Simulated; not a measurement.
# GdCd: spin spirals

Is the ferromagnetic state of GdCd stable against spirals with wavevectors from Γ to R? The runs shown use LAPW and crystal datasets. Companion runs by PAW are cited.

Computed with an electronic-structure code (DFT PBE, with the methods named in each step, unless a step's input says otherwise).

### Step 1. Starting point

It takes space group Pm-3m (No. 221, cubic). The conventional cell has a = 3.760 Å, b = 3.760 Å, c = 3.760 Å, α = 90.00°, β = 90.00°, γ = 90.00°. Gd (site symmetry m-3m) has 8 Cd at 3.26 Å as nearest neighbours. Cd (site symmetry m-3m) is surrounded by 8 Gd at 3.26 Å.

Coordinates:

```cif
data_structure
_symmetry_space_group_name_H-M 'Pm-3m'
_symmetry_Int_Tables_number 221
_cell_length_a 3.7596
_cell_length_b 3.7596
_cell_length_c 3.7596
_cell_angle_alpha 90.000
_cell_angle_beta 90.000
_cell_angle_gamma 90.000
_cell_volume 53.14
loop_
_atom_site_label
_atom_site_type_symbol
_atom_site_symmetry_multiplicity
_atom_site_Wyckoff_symbol
_atom_site_fract_x
_atom_site_fract_y
_atom_site_fract_z
_atom_site_occupancy
Gd1 Gd 1 b 0.50000 0.50000 0.50000 1
Cd1 Cd 1 a 0.00000 0.00000 0.00000 1
```

The file gives the conventional cell by its symmetry; the runs use the cell typed in the input.

Atoms are numbered in the order of the input: Gd1, Cd2.

### Step 2. Spiral at q = 0, LAPW

input.yaml

```yaml
crystal:
  lattice:
    - [3.75958674, 0.0, 0.0]
    - [0.0, 3.75958674, 0.0]
    - [0.0, 0.0, 3.75958674]
  atoms:
    - { symbol: Gd, position: [0.5, 0.5, 0.5], spin: 7.1, spin_axis: [-1.0, 0.0, 0.0] }
    - { symbol: Cd, position: [0.0, 0.0, 0.0] }
magnetization:
  noncollinear: true
  spin_spiral: { q: [0.0, 0.0, 0.0] }
kpoints:
  mp_grid: { grid: [8, 8, 8] }
scf:
  occupations: { method: fermi_dirac, width: 0.05 }
hamiltonian:
  xc: pbe
  pseudopotentials: { kind: all_electron, lapw: { basis_error: 0.0005 } }
output:
  eigenvalues: false
```

Launch:

```bash
$ dft run input.yaml --threads 2 --pin off --max-ram 5120MiB --backend cpu --events-out ev --progress --plain --runs-dir out
```

Output, shortened:

```text
settings of this run that can trade accuracy for cost: output.eigenvalues: false. Do not mix this run's numbers with those of runs without the same settings; the input reference describes each key
LAPW: plane waves up to 7.313 Å⁻¹, error target 5.0e-4 eV per atom; small_component_spin mean_spin; Cd in spheres of 1.597 Å, 20 of its electrons in bands, Dirac shells []; Gd in spheres of 1.659 Å, 34 of its electrons in bands, Dirac shells []
band count auto-derived: 68 (N_el = 54.0; filled up to band 54; 66 by the electrons, moments and atoms)
[...]
Pseudopotentials: kind: all_electron
Pseudopotential: Gd, LAPW, valence charge 34, Koelling and Harmon's equation, gaussian nucleus
Pseudopotential: Cd, LAPW, valence charge 20, Koelling and Harmon's equation, gaussian nucleus
Functional definition: PBE
[...]
Crystal: 2 atoms, lattice volume = 53.140 Å³
Basis set: ecut = 203.76257308968061 eV, 365 PW (Γ), exchange–correlation at level 2
Bands: 68, of which v1, the nominal top of the filled ones, is band 54 counted from 1 (53 counted from 0)
Symmetry: 48 space group operations
k-points: 35 of 512
Spin spiral: q = (0, 0, 0) of the reciprocal vectors; moments are told in the frame that turns with it, a site's in that at the site
[...]
Starting moments: Σ|m| = 7.1 μB on 1 of 2 sites
[...]
SCF iter   1: F=—  HF=-458930.136229 eV  |F-HF|=—  |Δ(HF+E_count)|=         —  Δρ=3.47e-2  dr2=8.30e-1  dr2_m=1.47e-1  ethr=1.54e-3  |M|=5.96e0 ∫|m|=5.97e0 μB  β_m=0.30  ⟨swp⟩=2.1  Hψ=14571  notcnv=0
[...]
spin=Noncollinear: Kerker preconditioning applied to the charge; magnetization (m_x, m_y, m_z) channels mix plain (no charge-response kernel on spin).
[...]
the basis was enlarged: its passes take 17.8 MiB over the memory plan, 2 of 2 planned eigensolver slots
[...]
spin-set hold released at iteration 10 (settled: charge residual and site-moment steps within their bounds): the magnetisation degrees of freedom join the quasi-Newton model from the next iteration; the mixer history was flushed
[...]
SCF iter  16: F=-458929.425699 eV  HF=-458929.425699 eV  |F-HF|=2.50e-9  |Δ(HF+E_count)|=   3.08e-8  Δρ=3.44e-6  dr2=1.68e-8  dr2_m=8.48e-11  ethr=2.56e-10  |M|=7.47e0 ∫|m|=7.48e0 μB  ⟨swp⟩=2.1  Hψ=7189  notcnv=0
[...]
WARN: this state was not checked for a lower one beside it: the run's test of it (scf.lower_state_search) could not run behind this SCF: none is made under non-collinear spin (noncollinear)
SCF converged after 16 iterations
Magnetization: |M| = 7.4699 μB,  M = (-7.4699, +0.0000, +0.0000) μB
Absolute magnetization: 7.4796 μB (∫|m|)
  site 0: m = (-7.2390, -0.0000, +0.0000) μB, |m| = 7.2390 μB  (R = 1.66 Å)
  site 1: m = (-0.0417, +0.0000, +0.0000) μB, |m| = 0.0417 μB  (R = 1.60 Å)
Free energy (F): -458929.425699 eV
[...]
E sigma→0 (E₀):  -458929.415347 eV
Entropy (-TS):   -0.020704 eV (-10.352 meV/atom)
Fermi energy:    15.199219 eV
[...]
settings of this run that can trade accuracy for cost: output.eigenvalues: false. Do not mix this run's numbers with those of runs without the same settings; the input reference describes each key
```

Run time: 64 s. Hardware: 2 threads of Intel Xeon Platinum 8488C (Sapphire Rapids), shared host; peak memory 0.8 GiB.

Read from it: moment of the cell in the turning frame 7.47 μB; moments (x, y, z) Gd1 (-7.24, 0.00, 0.00), Cd2 (-0.04, 0.00, 0.00) μB.

### Step 3. Spiral at 0.25 of the way from Γ to R, LAPW

input.yaml: that of step 2 with these lines changed.

```diff
@@ -10,5 +10,5 @@
   noncollinear: true
-  spin_spiral: { q: [0.0, 0.0, 0.0] }
+  spin_spiral: { q: [0.125, 0.125, 0.125] }
 kpoints:
-  mp_grid: { grid: [8, 8, 8] }
+  mp_grid: { grid: [8, 8, 8], shift: [0.5, 0.5, 0.5] }
 scf:
```

Launch:

```bash
$ dft run input.yaml --threads 2 --pin off --max-ram 5120MiB --backend cpu --events-out ev --progress --plain --runs-dir out
```

Output, shortened:

```text
settings of this run that can trade accuracy for cost: output.eigenvalues: false. Do not mix this run's numbers with those of runs without the same settings; the input reference describes each key
LAPW: plane waves up to 7.313 Å⁻¹, error target 5.0e-4 eV per atom; small_component_spin mean_spin; Cd in spheres of 1.597 Å, 20 of its electrons in bands, Dirac shells []; Gd in spheres of 1.659 Å, 34 of its electrons in bands, Dirac shells []
band count auto-derived: 68 (N_el = 54.0; filled up to band 54; 66 by the electrons, moments and atoms)
[...]
[... 4 set-up lines as earlier in the session ...]
[...]
Crystal: 2 atoms, lattice volume = 53.140 Å³
Basis set: ecut = 203.76257308968061 eV, 365 PW (Γ), exchange–correlation at level 2
[...]
SCF iter  19: F=-458929.419540 eV  HF=-458929.419540 eV  |F-HF|=1.23e-8  |Δ(HF+E_count)|=   1.31e-7  Δρ=3.26e-6  dr2=1.58e-8  dr2_m=6.23e-11  ethr=2.92e-11  |M|=7.41e0 ∫|m|=7.49e0 μB  ⟨swp⟩=2.0  Hψ=21063  notcnv=0
[...]
WARN: this state was not checked for a lower one beside it: the run's test of it (scf.lower_state_search) could not run behind this SCF: none is made under non-collinear spin (noncollinear)
SCF converged after 19 iterations
Magnetization: |M| = 7.4098 μB,  M = (-7.4098, -0.0000, +0.0000) μB
Absolute magnetization: 7.4878 μB (∫|m|)
  site 0: m = (-7.2371, -0.0000, +0.0000) μB, |m| = 7.2371 μB  (R = 1.66 Å)
  site 1: m = (-0.0321, -0.0000, +0.0000) μB, |m| = 0.0321 μB  (R = 1.60 Å)
Free energy (F): -458929.419540 eV
[...]
E sigma→0 (E₀):  -458929.409641 eV
Entropy (-TS):   -0.019798 eV (-9.899 meV/atom)
Fermi energy:    15.259474 eV
[...]
settings of this run that can trade accuracy for cost: output.eigenvalues: false. Do not mix this run's numbers with those of runs without the same settings; the input reference describes each key
```

Run time: 2.5 min. Hardware: 2 threads of Intel Xeon Platinum 8488C (Sapphire Rapids), shared host; peak memory 1 GiB.

Result: moment of the cell in the turning frame 7.41 μB; moments (x, y, z) Gd1 (-7.24, 0.00, 0.00), Cd2 (-0.03, 0.00, 0.00) μB.

### Step 4. Spiral at 0.5 of the way from Γ to R, LAPW

input.yaml: that of step 3 with these lines changed.

```diff
@@ -10,5 +10,5 @@
   noncollinear: true
-  spin_spiral: { q: [0.125, 0.125, 0.125] }
+  spin_spiral: { q: [0.25, 0.25, 0.25] }
 kpoints:
-  mp_grid: { grid: [8, 8, 8], shift: [0.5, 0.5, 0.5] }
+  mp_grid: { grid: [8, 8, 8] }
 scf:
```

Launch:

```bash
$ dft run input.yaml --threads 2 --pin off --max-ram 5120MiB --backend cpu --events-out ev --progress --plain --runs-dir out
```

Output, shortened:

```text
settings of this run that can trade accuracy for cost: output.eigenvalues: false. Do not mix this run's numbers with those of runs without the same settings; the input reference describes each key
LAPW: plane waves up to 7.313 Å⁻¹, error target 5.0e-4 eV per atom; small_component_spin mean_spin; Cd in spheres of 1.597 Å, 20 of its electrons in bands, Dirac shells []; Gd in spheres of 1.659 Å, 34 of its electrons in bands, Dirac shells []
band count auto-derived: 68 (N_el = 54.0; filled up to band 54; 66 by the electrons, moments and atoms)
[...]
[... 4 set-up lines as earlier in the session ...]
[...]
Crystal: 2 atoms, lattice volume = 53.140 Å³
Basis set: ecut = 203.76257308968061 eV, 377 PW (Γ), exchange–correlation at level 2
[...]
SCF iter  20: F=-458929.404295 eV  HF=-458929.404295 eV  |F-HF|=2.71e-8  |Δ(HF+E_count)|=   5.80e-8  Δρ=3.59e-6  dr2=2.08e-8  dr2_m=4.90e-10  ethr=6.07e-11  |M|=7.17e0 ∫|m|=7.46e0 μB  ⟨swp⟩=3.2  Hψ=15146  notcnv=0
[...]
WARN: this state was not checked for a lower one beside it: the run's test of it (scf.lower_state_search) could not run behind this SCF: none is made under non-collinear spin (noncollinear)
SCF converged after 20 iterations
Magnetization: |M| = 7.1678 μB,  M = (-7.1678, +0.0000, +0.0000) μB
Absolute magnetization: 7.4589 μB (∫|m|)
  site 0: m = (-7.1904, +0.0000, +0.0000) μB, |m| = 7.1904 μB  (R = 1.66 Å)
  site 1: m = (-0.0087, +0.0000, +0.0000) μB, |m| = 0.0087 μB  (R = 1.60 Å)
Free energy (F): -458929.404295 eV
[...]
E sigma→0 (E₀):  -458929.393598 eV
Entropy (-TS):   -0.021394 eV (-10.697 meV/atom)
Fermi energy:    15.290119 eV
[...]
settings of this run that can trade accuracy for cost: output.eigenvalues: false. Do not mix this run's numbers with those of runs without the same settings; the input reference describes each key
```

Run time: 2.9 min. Hardware: 2 threads of Intel Xeon Platinum 8488C (Sapphire Rapids), shared host; peak memory 1 GiB.

Read from it: moment of the cell in the turning frame 7.17 μB; moments (x, y, z) Gd1 (-7.19, 0.00, 0.00) μB.

[end of part 1 of 2]
